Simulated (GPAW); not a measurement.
Sn:

```
CELL_PARAMETERS angstrom
0.00000 3.23334 3.23334
3.23334 0.00000 3.23334
3.23334 3.23334 0.00000
ATOMIC_POSITIONS crystal
Sn 0.75000 0.75000 0.75000
Sn 0.50000 0.50000 0.50000
```

This isn't the form of Sn at room conditions, which is tetragonal (white tin).

```yaml
Program: GPAW 26.7.0
Task: relaxation of cell and atoms
Functional: TPSS
Potentials_or_basis: GPAW PAW data sets (gpaw-data 1.2.1)
Cutoff: 600 eV
Basis: pw
k_mesh: 6 × 6 × 6
Occupations: fermi-dirac, width 0.05 eV
Spin: no spin polarisation
```

At the start: pressure 2.7 GPa; volume 33.80 Å³/atom.

Question: Where does the relaxation end?

Answer: Over 4 steps the energy falls by 17.0 meV/atom and the volume is 35.91 Å³/atom (+6.2 %); space group Fd-3m (No. 227, to 0.05 Å).

The path:
```
step  energy change (eV)  largest force (eV/Å)  pressure (GPa)  volume (Å³)
   1              0.0000                0.0000            2.71        67.61
   2             -0.0125                0.0000            2.10        68.44
   3             -0.0339                0.0000            0.15        71.56
   4             -0.0340                0.0000            0.01        71.81
```

Final structure:
```yaml
crystal:
  lattice:
    - [0.00000, 3.29908, 3.29908]
    - [3.29908, 0.00000, 3.29908]
    - [3.29908, 3.29908, 0.00000]
  atoms:
    - { symbol: Sn, position: [0.75000, 0.75000, 0.75000] }
    - { symbol: Sn, position: [0.50000, 0.50000, 0.50000] }
```

Caveat: the real-space grid changes only in steps as the cell moves; the PAW data sets were made with another functional, which shifts forces and pressure a little.

Time and hardware: the TPSS cell relaxation behind this (2 atoms in its input) took 3.6 min of wall time on one thread of Intel Xeon 6975P-C (Granite Rapids). The host was shared with other jobs.
